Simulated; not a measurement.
Response of BeSe to small distortions

```xyz
2
Lattice="0.0000 2.5350 2.5350 2.5350 0.0000 2.5350 2.5350 2.5350 0.0000" Properties=species:S:1:pos:R:3 pbc="T T T"
Be    0.0000    0.0000    0.0000
Se    3.8025    3.8025    3.8025
```

Atom numbers follow the list: Be1, Se2.

The conventional cell has a = 5.070 Å, b = 5.070 Å, c = 5.070 Å, α = 90.00°, β = 90.00°, γ = 90.00°. Be (atom 1) has 4 Se at 2.20 Å as nearest neighbours. Se (atom 2) has 4 Be at 2.20 Å as nearest neighbours.

The geometry is COD entry 9008837, unchecked; take it as a test cell. It differs from other determinations.

Method: DFT, PBE, all-electron LAPW, scalar-relativistic.

Settings: a Γ-centred 10×10×10 k mesh, Fermi–Dirac smearing of 0.03 eV, basis error target 0.5 meV/atom, no spin polarisation.

The unchanged cell is at 5.35 GPa, so energy changes include a term −P ΔV where the volume moves.

Semilocal functionals give too small gaps.

x, y and z are the Cartesian axes of the cell as listed; fractional coordinates follow a strain, and an engineering shear is twice the off-diagonal strain component.

With x and y strained by -1 %, z held: energy change +13 meV/atom; stress change (xx, yy, zz, yz, xz, xy) 2.27, 2.27, 1.42, 0.00, 0.00, 0.00 GPa, compression positive; gap on the k mesh 2.54 → 2.44 eV.

(1) With this change (xy engineering shear strain of -1.5 %), what becomes of the energy and stress and forces and gap?

(2) With this change (atom 1 (Be) moved by (0.0566, 0.0566, 0.0000) Å), what becomes of the energy and stress and forces and gap?

(3) With this change (equal xy, yz and zx engineering shear strains of -2 %), what becomes of the energy and stress and forces and gap?

(4) With this change (equal xy, yz and zx engineering shear strains of +1 %), what becomes of the energy and stress and forces and gap?

(5) With this change (equal xy, yz and zx engineering shear strains of +3 %), what becomes of the energy and stress and forces and gap?

(6) With this change (equal xy, yz and zx engineering shear strains of -3 %), what becomes of the energy and stress and forces and gap?

(7) With this change (equal xy, yz and zx engineering shear strains of -1 %), what becomes of the energy and stress and forces and gap?

(8) With this change (equal xy, yz and zx engineering shear strains of +2 %), what becomes of the energy and stress and forces and gap?

(9) What force constant does this one finite step give for Be1 along its displacement (all its periodic images move with it)?

Results:

(1) Energy change +1 meV/atom; stress change (xx, yy, zz, yz, xz, xy) 0.03, 0.03, 0.02, 0.00, 0.00, 1.38 GPa, compression positive; change of the force on Se2 (0.000, 0.000, -0.086) eV/Å; gap on the k mesh 2.54 → 2.50 eV.

(2) Energy change +14 meV/atom; stress change (xx, yy, zz, yz, xz, xy) 0.23, 0.23, 0.37, -1.60, -1.60, 0.31 GPa, compression positive; change of the force on Be1 (-0.486, -0.486, 0.092) eV/Å; gap on the k mesh 2.54 → 2.26 eV.

(3) Energy change +6 meV/atom; stress change (xx, yy, zz, yz, xz, xy) 0.15, 0.15, 0.15, 1.92, 1.92, 1.92 GPa, compression positive; change of the force on Se2 (-0.130, -0.130, -0.130) eV/Å; gap on the k mesh 2.54 → 2.45 eV.

(4) Energy change +1 meV/atom; stress change (xx, yy, zz, yz, xz, xy) 0.04, 0.04, 0.04, -0.91, -0.91, -0.91 GPa, compression positive; change of the force on Se2 (0.053, 0.053, 0.053) eV/Å; gap on the k mesh 2.54 → 2.51 eV.

(5) Energy change +12 meV/atom; stress change (xx, yy, zz, yz, xz, xy) 0.32, 0.32, 0.32, -2.62, -2.62, -2.62 GPa, compression positive; change of the force on Se2 (0.140, 0.140, 0.140) eV/Å; gap on the k mesh 2.54 → 2.44 eV.

(6) Energy change +14 meV/atom; stress change (xx, yy, zz, yz, xz, xy) 0.34, 0.34, 0.34, 2.94, 2.94, 2.94 GPa, compression positive; change of the force on Se2 (-0.208, -0.208, -0.208) eV/Å; gap on the k mesh 2.54 → 2.41 eV.

(7) Energy change +1 meV/atom; stress change (xx, yy, zz, yz, xz, xy) 0.04, 0.04, 0.04, 0.94, 0.94, 0.94 GPa, compression positive; change of the force on Se2 (-0.061, -0.061, -0.061) eV/Å; gap on the k mesh 2.54 → 2.49 eV.

(8) Energy change +6 meV/atom; stress change (xx, yy, zz, yz, xz, xy) 0.14, 0.14, 0.14, -1.78, -1.78, -1.78 GPa, compression positive; change of the force on Se2 (0.100, 0.100, 0.100) eV/Å; gap on the k mesh 2.54 → 2.48 eV.

(9) k = −ΔF·u/|u|² = 8.58 eV/Å², so the force pulls the atom back.

Run times: 10 timed runs behind this (inputs of 2 atoms) took 15 to 66 s of wall time each (median 22 s), on one thread of Intel Xeon Platinum 8375C (Ice Lake) or Intel Xeon Platinum 8581C (Emerald Rapids), where recorded. Some hosts were shared, and the program was a development build.
